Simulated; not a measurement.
## Polymorphs of MgH4Cl2O2

All numbers below come from DFT PBE, scalar-relativistic, plane waves, PAW. Settings: cutoff 420 eV, Γ-centred meshes no coarser than 0.19 Å⁻¹ for metals and 0.3 Å⁻¹ for insulators (2π included), Gaussian smearing.

Temperature and zero-point effects are left out. Larger cells and other orderings weren't all tried, so the list isn't exhaustive. The k mesh leaves about 4 meV/atom of noise in metals. Weakly bound directions are ill-defined at this level, which has no dispersion term (MgH4Cl2O2 C2/m, MgH4Cl2O2 I4/mmm). Magnetic atoms first started from parallel or listed moments, and other orders weren't tried. A dash marks a run without spin. The functional can misorder magnetic and non-magnetic phases.

```csv
#,started from,space group,atoms,V (Å³/atom),ΔE (meV/atom),gap on mesh (eV),net m per atom / largest site m (μB)
1,database cell,C2/m (No. 12),9,13.7,0,5.30,-
2,sites of a reported Cs2PdI2Cl4 cell,I4/mmm (No. 139),9,13.8,2042,0.00,0.56 / 0.55
```

The lowest structure: Space group C2/m (No. 12), monoclinic, a = 8.072 Å, b = 8.527 Å, c = 3.732 Å, β = 105.6°. Mg has 2 O at 2.04 Å; H is coordinated by 1 O at 0.98 Å; around Cl lie 2 H at 2.22 Å and 2 Mg at 2.53–2.60 Å; around O lie 2 H at 0.98 Å. Its energy against the elements is -1.359 eV/atom. Energies over the elements count from the lowest elemental structures computed at the same level (Cl₂, H₂, O₂ as molecules), with no empirical corrections.

Space group C2/m (No. 12). a = 8.072 Å, b = 8.527 Å, c = 3.732 Å, α = 90.00°, β = 105.56°, γ = 90.00°
```tsv
atom	site	symmetry	x	y	z
Mg	2a	2/m	0.0000	0.0000	0.0000
H	8j	1	0.5909	0.8089	0.1456
Cl	4i	m	0.2260	0.0000	0.6176
O	4g	2	0.5000	0.7398	0.0000
```

The second: Space group I4/mmm (No. 139), tetragonal, a = 6.029 Å, c = 6.844 Å. Mg has 4 H at 1.90 Å; H is coordinated by 1 Mg at 1.90 Å; Cl has 8 H at 2.74 Å (next O at 3.21 Å); around O lie 1 O at 1.22 Å.

Timing: 10 of the runs behind this (inputs of 2 to 9 atoms) took 4.1 s to 4.5 min of wall time each (median 18 s), on one thread of Arm Neoverse V2 (where recorded). Of these: PBE relaxation (3 runs, 2 atoms), 9.1 to 87 s each; PBE cell relaxation (3 runs, 2 to 9 atoms), 16 s to 4.5 min each. Launch command of the longest: `dft run input.yaml --threads 1 --pin off --max-ram 2560MiB --backend cpu --events-out ev --progress --plain --runs-dir out`. This isn't a like-for-like benchmark. Some hosts were shared with other jobs. The program was a development build.
